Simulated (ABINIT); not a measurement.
# TaC (Fm-3m) in ABINIT: a series of runs

The runs below take TaC through single point, with PBE, LDA, PBEsol, RPBE.

All numbers are computed with ABINIT 10.8.3 (patched build); they aren't measurements. Logs are shortened: lines on timing, memory, paths and dates and some standing lists are left out, and cuts for length are marked. The log counts tension as positive stress, the text compression.

### 1 Starting point

It takes space group Fm-3m (No. 225, cubic). The conventional cell has a = 4.446 Å, b = 4.446 Å, c = 4.446 Å, α = 90.00°, β = 90.00°, γ = 90.00°. Around Ta (site symmetry m-3m) lie 6 C at 2.22 Å. C (site symmetry m-3m) has 6 Ta at 2.22 Å as nearest neighbours.

### 2 Single point, PBE

run.abi

```
# Pseudopotentials
pp_dirpath "./"
pseudos "Ta.GGA_PBE-JTH.xml, C.GGA_PBE-JTH.xml"

# Structure
acell 3*1.0 Angstrom
rprim
     0.0000000000     2.2230000000     2.2230000000
     2.2230000000     0.0000000000     2.2230000000
     2.2230000000     2.2230000000     0.0000000000
ntypat 2
znucl 73 6
natom 2
typat 1 2
xcart
     0.0000000000     0.0000000000     0.0000000000
     2.2230000000     2.2230000000     2.2230000000 Angstrom

# Plane-wave basis
ecut 625.861884 eV
pawecutdg 45.0
pawxcdev 0

# k points
kptopt 1
ngkpt 10 10 10
nshiftk 1
shiftk 0.0 0.0 0.0

# Exchange and correlation
ixc 11

# Bands and occupations
nband 13
occopt 3
tsmear 0.00183747

# SCF cycle
nstep 100
tolvrs 1.0e-9

# Output
iomode 3
prtwf 0
prteig 0
prtebands 0
enunit 2
prtden 1
prtvha 1
prtvclmb 1
prtpot 1
```

Potentials or basis: JTH PAW PBE v2.0.

Command:

```console
$ abinit run.abi > log 2>&1
```

run.abo:

```text
.Version 10.8.3 of ABINIT
 Symmetries : space group Fm -3 m (#225); Bravais cF (face-center cubic)
================================================================================
 Values of the parameters that define the memory need of the present run
     intxc =       0    ionmov =       0      iscf =      17    lmnmax =      18
     lnmax =       6     mgfft =      27  mpssoang =       3    mqgrid =    3001
     natom =       2  nloc_mem =       2    nspden =       1   nspinor =       1
    nsppol =       1      nsym =      48    n1xccc =       1    ntypat =       2
    occopt =       3   xclevel =       2
       mpw =         801          nfft =       19683          nkpt =          47
 PAW method is used; the additional fine FFT grid is defined by:
   mgfftf=        36    nfftf =     46656
================================================================================
================================================================================

--------------------------------------------------------------------------------
------------- Echo of variables that govern the present computation ------------
--------------------------------------------------------------------------------
 -outvars: echo values of preprocessed input variables --------
            acell      1.8897261259E+00  1.8897261259E+00  1.8897261259E+00 Bohr
              amu      1.80947900E+02  1.20110000E+01
             ecut      2.30000000E+01 Hartree
           enunit           2
              ixc          11
         kptrlatt       10    0    0      0   10    0      0    0   10
          kptrlen      5.94091485E+01
            natom           2
            nband          13
            ngfft          27      27      27
          ngfftdg          36      36      36
             nkpt          47
            nstep         100
             nsym          48
           ntypat           2
           occopt           3
        pawecutdg      4.50000000E+01 Hartree
         pawxcdev           0
        prtebands           0
           prteig           0
           prtpot           1
         prtvclmb           1
           prtvha           1
            prtwf           0
            rprim      0.0000000000E+00  2.2230000000E+00  2.2230000000E+00
                       2.2230000000E+00  0.0000000000E+00  2.2230000000E+00
                       2.2230000000E+00  2.2230000000E+00  0.0000000000E+00
          spgroup         225
           tolvrs      1.00000000E-09
           tsmear      1.83747000E-03 Hartree
            typat      1  2
           useylm           1
           xangst      0.0000000000E+00  0.0000000000E+00  0.0000000000E+00
                       2.2230000000E+00  2.2230000000E+00  2.2230000000E+00
            xcart      0.0000000000E+00  0.0000000000E+00  0.0000000000E+00
                       4.2008611779E+00  4.2008611779E+00  4.2008611779E+00
             xred      0.0000000000E+00  0.0000000000E+00  0.0000000000E+00
                       5.0000000000E-01  5.0000000000E-01  5.0000000000E-01
            znucl       73.00000    6.00000
[... 141 lines left out ...]
    2     -0.00000000000000    -0.00000000000000    -0.00000000000000
 frms,max,avg= 0.0000000E+00 0.0000000E+00   0.000E+00  0.000E+00  0.000E+00 h/b

 cartesian forces (eV/Angstrom) at end:
    1     -0.00000000000000    -0.00000000000000    -0.00000000000000
    2     -0.00000000000000    -0.00000000000000    -0.00000000000000
 frms,max,avg= 0.0000000E+00 0.0000000E+00   0.000E+00  0.000E+00  0.000E+00 e/A
 length scales=  1.889726125908  1.889726125908  1.889726125908 bohr
              =  1.000000000000  1.000000000000  1.000000000000 angstroms
 Fermi (or HOMO) energy (hartree) =   0.18146   Average Vxc (hartree)=  -0.48552
 Eigenvalues (hartree) for nkpt=  47  k points:
 kpt#   1, nband= 13, wtk=  0.00100, kpt=  0.0000  0.0000  0.0000 (reduced coord)
  -2.34557   -1.10465   -1.10465   -1.10465   -0.36254    0.13397    0.13397    0.13397
   0.16507    0.16507    0.16507    0.20794    0.20794
      occupation numbers for kpt#   1
   2.00000    2.00000    2.00000    2.00000    2.00000    2.00000    2.00000    2.00000
   1.99973    1.99973    1.99973    0.00000    0.00000
 prteigrs : prtvol=0 or 1, do not print more k-points.

 Fermi (or HOMO) energy (eV) =   4.93773   Average Vxc (eV)= -13.21168
 Eigenvalues (   eV  ) for nkpt=  47  k points:
 kpt#   1, nband= 13, wtk=  0.00100, kpt=  0.0000  0.0000  0.0000 (reduced coord)
 -63.82612  -30.05913  -30.05913  -30.05913   -9.86532    3.64541    3.64541    3.64541
   4.49174    4.49174    4.49174    5.65835    5.65835
 prteigrs : prtvol=0 or 1, do not print more k-points.

--- !EnergyTerms
iteration_state     : {dtset: 1, }
comment             : Components of total free energy in Hartree
kinetic             :  9.31430224549059E+00
hartree             :  7.65345055483682E+00
xc                  : -1.03580830399633E+01
Ewald energy        : -5.72222969896770E+01
psp_core            :  9.31978355511556E+00
local_psp           : -8.08648434254135E+00
PAW spherical_terms : -1.53827315599153E+01
internal            : -6.47620595766540E+01
'-kT*entropy'       : -8.82409125636692E-05
total_energy        : -6.47621478175666E+01
total_energy_eV     : -1.76226781838312E+03
...

--- !EnergyTermsDC
iteration_state     : {dtset: 1, }
comment             : '"Double-counting" decomposition of free energy'
band_energy         : -1.17744782601779E+01
Ewald energy        : -5.72222969896770E+01
psp_core            :  9.31978355511556E+00
xc_dc               : -1.17108133914624E+01
PAW spherical_terms :  6.62573700606626E+00
internal            : -6.47620680801354E+01
'-kT*entropy'       : -8.82409125636692E-05
total_energy_dc     : -6.47621563210480E+01
total_energy_dc_eV  : -1.76226804977464E+03
...

--- !EnergyTermsWithPAWCore
iteration_state     : {dtset: 1, }
comment             : 'Components of total free energy, including PAW core contributions'
Total energy        : -1.56430645657227E+04
Total energy DC     : -1.56430645742262E+04
Total energy (eV)   : -4.25669471968701E+05
Total energy DC (eV): -4.25669472200092E+05
...

 Cartesian components of stress tensor (hartree/bohr^3)
  sigma(1 1)= -2.16545487E-04  sigma(3 2)=  0.00000000E+00
  sigma(2 2)= -2.16545487E-04  sigma(3 1)=  0.00000000E+00
  sigma(3 3)= -2.16545487E-04  sigma(2 1)=  0.00000000E+00

-Cartesian components of stress tensor (GPa)         [Pressure=  6.3710E+00 GPa]
- sigma(1 1)= -6.37098818E+00  sigma(3 2)=  0.00000000E+00
- sigma(2 2)= -6.37098818E+00  sigma(3 1)=  0.00000000E+00
- sigma(3 3)= -6.37098818E+00  sigma(2 1)=  0.00000000E+00

== END DATASET(S) ==============================================================
================================================================================

 -outvars: echo values of variables after computation  --------
            acell      1.8897261259E+00  1.8897261259E+00  1.8897261259E+00 Bohr
           etotal     -6.4762156321E+01
            fcart     -0.0000000000E+00 -0.0000000000E+00 -0.0000000000E+00
                      -0.0000000000E+00 -0.0000000000E+00 -0.0000000000E+00
            rprim      0.0000000000E+00  2.2230000000E+00  2.2230000000E+00
                       2.2230000000E+00  0.0000000000E+00  2.2230000000E+00
                       2.2230000000E+00  2.2230000000E+00  0.0000000000E+00
           strten     -2.1654548698E-04 -2.1654548698E-04 -2.1654548698E-04
                       0.0000000000E+00  0.0000000000E+00  0.0000000000E+00
           xangst      0.0000000000E+00  0.0000000000E+00  0.0000000000E+00
                       2.2230000000E+00  2.2230000000E+00  2.2230000000E+00
             xred      0.0000000000E+00  0.0000000000E+00  0.0000000000E+00
                       5.0000000000E-01  5.0000000000E-01  5.0000000000E-01
 Calculation completed.
```

Run time: 22 s. Hardware: 1 thread of Arm Neoverse V1, shared host; peak memory 0.11 GiB.

What came out:

```
Free energy                                           : -1762.2680 eV
Pressure                                              : 6.4 GPa
Band gap on the k mesh                                : none (metal or under the smearing width)
Valence electrons inside the program's atomic spheres : Ta 10.71; C 2.50
```

Levels at points of the mesh, in eV from the Fermi level:
| k point | band 7 | band 8 | band 9 | band 10 | band 11 | band 12 |
| --- | --- | --- | --- | --- | --- | --- |
| (0.00, 0.00, 0.00) | -1.29 | -1.29 | -0.45 | -0.45 | -0.45 | 0.72 |
| (0.50, 0.00, 0.00) | -5.46 | -5.46 | 2.81 | 2.81 | 3.80 | 5.45 |
| (0.50, 0.50, 0.00) | -4.54 | -1.73 | -1.73 | 2.70 | 4.20 | 4.20 |

### 3 Single point, LDA

Edit run.abi of step 2 so:

```diff
@@ -21,3 +21,2 @@
 pawecutdg 45.0
-pawxcdev 0
 
@@ -30,3 +29,3 @@
 # Exchange and correlation
-ixc 11
+ixc 7
```

Potentials or basis: JTH PAW PBE v2.0.

Command:

```console
$ abinit run.abi > log 2>&1
```

run.abo:

```text
.Version 10.8.3 of ABINIT
 Symmetries : space group Fm -3 m (#225); Bravais cF (face-center cubic)
================================================================================
 Values of the parameters that define the memory need of the present run
     intxc =       0    ionmov =       0      iscf =      17    lmnmax =      18
     lnmax =       6     mgfft =      27  mpssoang =       3    mqgrid =    3001
     natom =       2  nloc_mem =       2    nspden =       1   nspinor =       1
    nsppol =       1      nsym =      48    n1xccc =       1    ntypat =       2
    occopt =       3   xclevel =       1
       mpw =         801          nfft =       19683          nkpt =          47
 PAW method is used; the additional fine FFT grid is defined by:
   mgfftf=        36    nfftf =     46656
================================================================================
================================================================================

--------------------------------------------------------------------------------
------------- Echo of variables that govern the present computation ------------
--------------------------------------------------------------------------------
 -outvars: echo values of preprocessed input variables --------
            acell      1.8897261259E+00  1.8897261259E+00  1.8897261259E+00 Bohr
              amu      1.80947900E+02  1.20110000E+01
             ecut      2.30000000E+01 Hartree
           enunit           2
              ixc           7
         kptrlatt       10    0    0      0   10    0      0    0   10
          kptrlen      5.94091485E+01
[... 223 lines left out ...]
PAW spherical_terms :  6.37429825775161E+00
internal            : -6.50436784386497E+01
'-kT*entropy'       : -8.34896074257272E-05
total_energy_dc     : -6.50437619282571E+01
total_energy_dc_eV  : -1.76993092872144E+03
...

--- !EnergyTermsWithPAWCore
iteration_state     : {dtset: 1, }
comment             : 'Components of total free energy, including PAW core contributions'
Total energy        : -1.56336851788593E+04
Total energy DC     : -1.56336851822282E+04
Total energy (eV)   : -4.25414245850010E+05
Total energy DC (eV): -4.25414245941682E+05
...

 Cartesian components of stress tensor (hartree/bohr^3)
  sigma(1 1)=  2.52259675E-04  sigma(3 2)=  0.00000000E+00
  sigma(2 2)=  2.52259675E-04  sigma(3 1)=  0.00000000E+00
  sigma(3 3)=  2.52259675E-04  sigma(2 1)=  0.00000000E+00

-Cartesian components of stress tensor (GPa)         [Pressure= -7.4217E+00 GPa]
- sigma(1 1)=  7.42173587E+00  sigma(3 2)=  0.00000000E+00
- sigma(2 2)=  7.42173587E+00  sigma(3 1)=  0.00000000E+00
- sigma(3 3)=  7.42173587E+00  sigma(2 1)=  0.00000000E+00

== END DATASET(S) ==============================================================
================================================================================

 -outvars: echo values of variables after computation  --------
            acell      1.8897261259E+00  1.8897261259E+00  1.8897261259E+00 Bohr
           etotal     -6.5043761928E+01
            fcart     -0.0000000000E+00 -0.0000000000E+00 -0.0000000000E+00
                      -0.0000000000E+00 -0.0000000000E+00 -0.0000000000E+00
            rprim      0.0000000000E+00  2.2230000000E+00  2.2230000000E+00
                       2.2230000000E+00  0.0000000000E+00  2.2230000000E+00
                       2.2230000000E+00  2.2230000000E+00  0.0000000000E+00
           strten      2.5225967500E-04  2.5225967500E-04  2.5225967500E-04
                       0.0000000000E+00  0.0000000000E+00  0.0000000000E+00
           xangst      0.0000000000E+00  0.0000000000E+00  0.0000000000E+00
                       2.2230000000E+00  2.2230000000E+00  2.2230000000E+00
             xred      0.0000000000E+00  0.0000000000E+00  0.0000000000E+00
                       5.0000000000E-01  5.0000000000E-01  5.0000000000E-01
 Calculation completed.
```

Wall time 22 s (1 thread of Arm Neoverse V1, shared host); peak memory 0.09 GiB.

What came out:

| Item | Value |
| --- | --- |
| Free energy | -1769.9309 eV |
| Pressure | -7.4 GPa |
| Band gap on the k mesh | none (metal or under the smearing width) |
| Valence electrons inside the program's atomic spheres | Ta 10.75; C 2.49 |

Levels at points of the mesh, in eV from the Fermi level:
| k point | band 7 | band 8 | band 9 | band 10 | band 11 | band 12 |
| --- | --- | --- | --- | --- | --- | --- |
| (0.00, 0.00, 0.00) | -1.30 | -1.30 | -0.35 | -0.35 | -0.35 | 0.71 |
| (0.50, 0.00, 0.00) | -5.42 | -5.42 | 2.77 | 2.77 | 3.77 | 5.63 |
| (0.50, 0.50, 0.00) | -4.46 | -1.63 | -1.63 | 2.68 | 4.16 | 4.16 |

Caveat: the PAW data sets were made with another functional, which shifts forces and pressure a little. Spin-orbit coupling is left out, which matters for the levels of Ta.

### 4 Single point, PBEsol

Edit run.abi of step 3 so:

```diff
@@ -21,2 +21,3 @@
 pawecutdg 45.0
+pawxcdev 0
 
@@ -29,3 +30,3 @@
 # Exchange and correlation
-ixc 7
+ixc -116133
```

Command:

```console
$ abinit run.abi > log 2>&1
```

Wall time 26 s (1 thread of Arm Neoverse V1, shared host); peak memory 0.12 GiB.

The run converged. Its results:

```
Free energy                                           : -1763.5311 eV
Pressure                                              : -1.5 GPa
Band gap on the k mesh                                : none (metal or under the smearing width)
Valence electrons inside the program's atomic spheres : Ta 10.73; C 2.48
```

Levels at points of the mesh, in eV from the Fermi level:
```
           k point  band 6  band 7  band 8  band 9  band 10  band 11  band 12  band 13
(0.00, 0.00, 0.00)   -1.30   -1.30   -1.30   -0.38    -0.38    -0.38     0.72     0.72
(0.50, 0.00, 0.00)   -8.73   -5.44   -5.44    2.81     2.81     3.81     5.46    10.14
(0.50, 0.50, 0.00)   -4.55   -4.55   -1.67   -1.67     2.70     4.21     4.21     6.98
```

Caveat: the PAW data sets were made with another functional, which shifts forces and pressure a little.

### 5 Single point, RPBE

Edit run.abi of step 4 so:

```diff
@@ -30,3 +30,3 @@
 # Exchange and correlation
-ixc -116133
+ixc 15
```

Potentials or basis: JTH PAW PBE v2.0.

Command:

```console
$ abinit run.abi > log 2>&1
```

run.abo:

```text
.Version 10.8.3 of ABINIT
 Symmetries : space group Fm -3 m (#225); Bravais cF (face-center cubic)
================================================================================
 Values of the parameters that define the memory need of the present run
     intxc =       0    ionmov =       0      iscf =      17    lmnmax =      18
     lnmax =       6     mgfft =      27  mpssoang =       3    mqgrid =    3001
     natom =       2  nloc_mem =       2    nspden =       1   nspinor =       1
    nsppol =       1      nsym =      48    n1xccc =       1    ntypat =       2
    occopt =       3   xclevel =       2
       mpw =         801          nfft =       19683          nkpt =          47
 PAW method is used; the additional fine FFT grid is defined by:
   mgfftf=        36    nfftf =     46656
================================================================================
================================================================================

--------------------------------------------------------------------------------
------------- Echo of variables that govern the present computation ------------
--------------------------------------------------------------------------------
 -outvars: echo values of preprocessed input variables --------
            acell      1.8897261259E+00  1.8897261259E+00  1.8897261259E+00 Bohr
              amu      1.80947900E+02  1.20110000E+01
             ecut      2.30000000E+01 Hartree
           enunit           2
              ixc          15
         kptrlatt       10    0    0      0   10    0      0    0   10
          kptrlen      5.94091485E+01
            natom           2
[... 223 lines left out ...]
internal            : -6.46616697483185E+01
'-kT*entropy'       : -8.97720618026091E-05
total_energy_dc     : -6.46617595203803E+01
total_energy_dc_eV  : -1.75953611365381E+03
...

--- !EnergyTermsWithPAWCore
iteration_state     : {dtset: 1, }
comment             : 'Components of total free energy, including PAW core contributions'
Total energy        : -1.56435715729906E+04
Total energy DC     : -1.56435715751602E+04
Total energy (eV)   : -4.25683268339295E+05
Total energy DC (eV): -4.25683268398334E+05
...

 Cartesian components of stress tensor (hartree/bohr^3)
  sigma(1 1)= -3.61384177E-04  sigma(3 2)=  0.00000000E+00
  sigma(2 2)= -3.61384177E-04  sigma(3 1)=  0.00000000E+00
  sigma(3 3)= -3.61384177E-04  sigma(2 1)=  0.00000000E+00

-Cartesian components of stress tensor (GPa)         [Pressure=  1.0632E+01 GPa]
- sigma(1 1)= -1.06322896E+01  sigma(3 2)=  0.00000000E+00
- sigma(2 2)= -1.06322896E+01  sigma(3 1)=  0.00000000E+00
- sigma(3 3)= -1.06322896E+01  sigma(2 1)=  0.00000000E+00

== END DATASET(S) ==============================================================
================================================================================

 -outvars: echo values of variables after computation  --------
            acell      1.8897261259E+00  1.8897261259E+00  1.8897261259E+00 Bohr
           etotal     -6.4661759520E+01
            fcart     -0.0000000000E+00 -0.0000000000E+00 -0.0000000000E+00
                      -0.0000000000E+00 -0.0000000000E+00 -0.0000000000E+00
            rprim      0.0000000000E+00  2.2230000000E+00  2.2230000000E+00
                       2.2230000000E+00  0.0000000000E+00  2.2230000000E+00
                       2.2230000000E+00  2.2230000000E+00  0.0000000000E+00
           strten     -3.6138417668E-04 -3.6138417668E-04 -3.6138417668E-04
                       0.0000000000E+00  0.0000000000E+00  0.0000000000E+00
           xangst      0.0000000000E+00  0.0000000000E+00  0.0000000000E+00
                       2.2230000000E+00  2.2230000000E+00  2.2230000000E+00
             xred      0.0000000000E+00  0.0000000000E+00  0.0000000000E+00
                       5.0000000000E-01  5.0000000000E-01  5.0000000000E-01
 Calculation completed.
```

Wall time 24 s (1 thread of Arm Neoverse V1, shared host); peak memory 0.11 GiB.

What came out:

```
Free energy                                           : -1759.5361 eV
Pressure                                              : 10.6 GPa
Band gap on the k mesh                                : none (metal or under the smearing width)
Valence electrons inside the program's atomic spheres : Ta 10.70; C 2.50
```

Caveat: the PAW data sets were made with another functional, which shifts forces and pressure a little.

### 6 The runs side by side

```csv
level,gap on the mesh (eV),pressure (GPa)
PBE,none,6.4
LDA,none,-7.4
PBEsol,none,-1.5
RPBE,none,10.6
```

Alike in all rows: task single point; potentials or basis JTH PAW PBE v2.0; no spin polarisation; cell as given; k mesh 10 × 10 × 10; cutoff (eV) 626; smearing fermi-dirac 0.05 eV.

Every run on the cell as given and a fine mesh finds a metal. The pressure there spans -7.4 GPa (LDA) to 10.6 GPa (RPBE); a positive pressure means that this level wants a larger cell, a negative one a smaller.

Caveats: the PAW data sets were made with another functional, which shifts forces and pressure a little (some runs).

Absolute energies hang on the potentials; compare differences alone.
